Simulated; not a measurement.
**ScCuO₂, settings compared**

The command:

```bash
dft run input.yaml --threads 1 --pin off --max-ram 2560MiB --backend cpu --events-out ev --progress --plain --runs-dir out
```

The input file (plane waves):

```yaml
crystal:
  lattice:
    - [3.18604299, 0.0, 0.0]
    - [-1.59302149, 2.75919663, 0.0]
    - [0.0, 0.0, 11.30167099]
  atoms:
    - { symbol: Cu, position: [0.3333, 0.6667, 0.25] }
    - { symbol: Cu, position: [0.6666, 0.3333, 0.75] }
    - { symbol: Sc, position: [0.0, 0.0, 0.0] }
    - { symbol: Sc, position: [0.0, 0.0, 0.5] }
    - { symbol: O, position: [0.3333, 0.6667, 0.08941] }
    - { symbol: O, position: [0.6666, 0.3333, 0.58941] }
    - { symbol: O, position: [0.3333, 0.6667, 0.41059] }
    - { symbol: O, position: [0.6667, 0.3334, 0.91059] }
kpoints:
  mp_grid: { grid: [6, 6, 2], shift: [0, 0, 0] }
magnetization:
  spin_polarized: true
scf:
  occupations: { method: fermi_dirac }
hamiltonian:
  pseudopotentials: { kind: paw }
  xc: r2scan
basis:
  ecutwfc: 500
output:
  forces: true
  stress: true
  eigenvalues: true
  write_density: true
  write_potential: true
  elf: true
  volumetric_format: npy
```

Origin of the cell: a database entry, scaled a little.

The smearing width isn't typed, so it takes its default of 0.1 eV.

Output of this run (shortened):

```
band count auto-derived: 52 (N_el = 84.0; filled up to band 42; 51 by the electrons, moments and atoms)
Pseudopotentials: kind: paw
Pseudopotential: Cu, paw, valence charge 19, recommended cutoff 500 eV (meta_gga), Cu.paw
Pseudopotential: Sc, paw, valence charge 11, recommended cutoff 500 eV (meta_gga), Sc.paw
Pseudopotential: O, paw, valence charge 6, recommended cutoff 500 eV (meta_gga), O.paw
Functional definition: r2SCAN
  exchange = r2scan_x(k0 = k0, k1 = k1, a1 = a1)
  correlation = r2scan_c
Crystal: 8 atoms, lattice volume = 99.352 Å³
Basis set: ecut = 500 eV, 2519 PW (Γ), exchange–correlation on 96×96×360 points (64 copies of the dense FFT grid, shifted against one another)
Bands: 52, of which v1, the nominal top of the filled ones, is band 42 counted from 1 (41 counted from 0)
[… 13 lines left out …]
Initial density: superposition of atomic densities (chi_scale 0.1, normalization cell, long waves kept (reshape's long-wave potential 0.14 eV rms))
Functional: x = r2scan, c = r2scan; τ floored in thin density (d = 2e-4 eV/Å³)
SCF iter   1: F=—  HF=-19827.705307 eV  Δρ=2.91e-2  dr2=2.44e0  dr2_τ=9.26e-2  dr2_m=0.00e0  M=0.000 μB ∫|m|=0.000 μB
SCF iter   2: F=—  HF=-19826.225856 eV  Δρ=4.46e-2  dr2=2.93e0  dr2_τ=2.04e-2  dr2_m=3.73e-1  M=1.178 μB ∫|m|=1.178 μB
SCF iter   3: F=—  HF=-19827.796869 eV  Δρ=2.90e-2  dr2=9.60e-1  dr2_τ=1.72e-2  dr2_m=2.70e-1  M=0.000 μB ∫|m|=0.165 μB  defer=11
SCF iter   4: F=—  HF=-19828.042700 eV  Δρ=1.98e-2  dr2=5.22e-1  dr2_τ=7.88e-3  dr2_m=1.53e-1  M=0.000 μB ∫|m|=0.124 μB  defer=42
SCF iter   5: F=—  HF=-19828.537123 eV  Δρ=2.32e-2  dr2=1.08e0  dr2_τ=1.84e-3  dr2_m=2.12e-3  M=0.000 μB ∫|m|=0.045 μB  defer=48
[… 5 lines left out …]
SCF iter  11: F=—  HF=-19828.336680 eV  Δρ=4.42e-5  dr2=4.50e-6  dr2_τ=2.38e-8  dr2_m=0.00e0  M=0.000 μB ∫|m|=0.000 μB  defer=25
SCF iter  12: F=—  HF=-19828.336672 eV  Δρ=3.39e-5  dr2=2.82e-6  dr2_τ=1.15e-8  dr2_m=0.00e0  M=0.000 μB ∫|m|=0.000 μB  defer=25
SCF iter  13: F=—  HF=-19828.336672 eV  Δρ=6.80e-6  dr2=1.26e-7  dr2_τ=7.09e-10  dr2_m=0.00e0  M=0.000 μB ∫|m|=0.000 μB  defer=25
SCF iter  14: F=—  HF=-19828.336672 eV  Δρ=1.35e-5  dr2=4.30e-7  dr2_τ=7.44e-10  dr2_m=0.00e0  M=0.000 μB ∫|m|=0.000 μB
SCF iter  15: F=-19828.336672 eV  HF=-19828.336672 eV  Δρ=8.06e-7  dr2=2.47e-9  dr2_τ=3.07e-11  dr2_m=0.00e0  M=0.000 μB ∫|m|=0.000 μB
SCF 1 converged in 15 iterations: F = -19828.336672 eV  dr2 = 2.47e-9
SCF converged after 15 iterations
Magnetization: 0.0000 μB (42.0000 up, 42.0000 down)
Absolute magnetization: 0.0000 μB (∫|ρ↑−ρ↓|)
Spin contamination: 0.0000 ħ² per cell (⟨S²⟩ above its minimum at these occupations)
Per-site moments (μB) at R_I (Å): [(0.0, 0.748661), (0.0, 0.748661), (0.0, 0.865663), (0.0, 0.865663), (0.0, 0.748661), (0.0, 0.748661), (0.0, 0.748661), (0.0, 0.748661)]
Free energy (F): -19828.336672 eV
Harris-Foulkes:  -19828.336672 eV  (|F-HF|=3.93e-10)
Internal energy: -19828.336670 eV  (E = F + TS)
E sigma→0 (E₀):  -19828.336671 eV
Entropy (-TS):   -0.000002 eV (-0.000 meV/atom)
Fermi energy:    11.094742 eV
--- Per-component energies (eV) ---
  E_band       = -1320.802930
  E_kinetic    = 1836.311196
  E_local      = -13098.474732  (includes V_loc(G=0)·N_el)
  E_nonlocal   = 1146.066773
  E_hartree    = 5536.947554
  E_xc         = -664.801032
  E_vxc        = -959.171867  (∫ρ·V_xc dr)
  E_paw        = -5930.032814  (= ΣΔE_a)
  E_vpaw       = -1382.881503  (= ΣTr[D̂ρ^β])
  E_aug_tail   = 0.004166  (compensation charges beyond the density's cutoff)
  E_vtau       = 63.442974  (kinetic-family band-sum trace: ∫τ·v_τ [+ j·A + Jᵃ·Aᵃ] dr)
  E_ewald      = -8653.150817
  E_core_change = -1.206963  (= ΣΔE_core)
  E_smearing   = -0.000002  (= −TS)
[… 6 lines left out …]
  atom   4  Sc    -0.001390     0.000003     0.000001
  atom   5  O      0.001092    -0.000192     0.148804
  atom   6  O      0.000618     0.000758     0.148807
  atom   7  O      0.000681    -0.000904    -0.148807
  atom   8  O     -0.000530    -0.001231    -0.148804
  max |Σ_I F_I| component: 5.14e-7 eV/Å
--- Stress (GPa, compression-positive) ---
        3.700305      -0.000948       0.002485
       -0.000948       3.699151       0.004304
        0.002485       0.004304       3.477358
  P = ⅓ Tr σ = 3.6256 GPa (36.256 kbar)
```

The same input was run again with these changes:

1. `hamiltonian.xc` r2scan → revpbe
2. `crystal.symmetry` default → { detect: false }; `kpoints.mp_grid.grid` [6, 6, 2] → [4, 4, 1]
3. `scf.mixing.algorithm` default → broyden; `scf.mixing.beta` default → 0.3; `scf.occupations.method` fermi_dirac → gaussian; `scf.occupations.width` default → 0.025; `kpoints.mp_grid.grid` [6, 6, 2] → [9, 9, 3]
4. `hamiltonian.pseudopotentials` { kind: paw } → { kind: paw, source: jth }; `kpoints.mp_grid.grid` [6, 6, 2] → [5, 5, 2]

| run | end | SCF iterations | P (GPa) | max force component (eV/Å) | moment (μB) | ΔE(σ→0) (meV/atom) |
| --- | --- | --- | --- | --- | --- | --- |
| base | converged | 15 | 3.63 | 0.149 | 0.00 | 0 |
| 1 | converged | 14 | 10.32 | 0.002 | 0.00 | – |
| 2 | converged | 15 | 3.75 | 0.148 | 0.00 | 4.21 |
| 3 | converged | 17 | 3.62 | 0.149 | 0.00 | -0.06 |
| 4 | converged | 13 | 4.53 | 0.074 | 0.00 | – |

Energies are compared only where functional, datasets, charge and starting cell are the same.

Not properties of the system: run 2 (too coarse or loose: `kpoints.mp_grid.grid` = [4, 4, 1]), run 4 (too coarse or loose: `kpoints.mp_grid.grid` = [5, 5, 2]).

Caveats of the base run: spin is on but no moment was typed.

Run 1: forces of this functional can be a tenth off on datasets made under PBE.
Run 4: the cutoff lies below the datasets' advice.

The base run took 88 s on 1 thread of Intel(R) Xeon(R) Platinum 8375C CPU @ 2.90GHz (Ice Lake), on a shared host, peak memory 0.8 GiB, from the program's own first density.
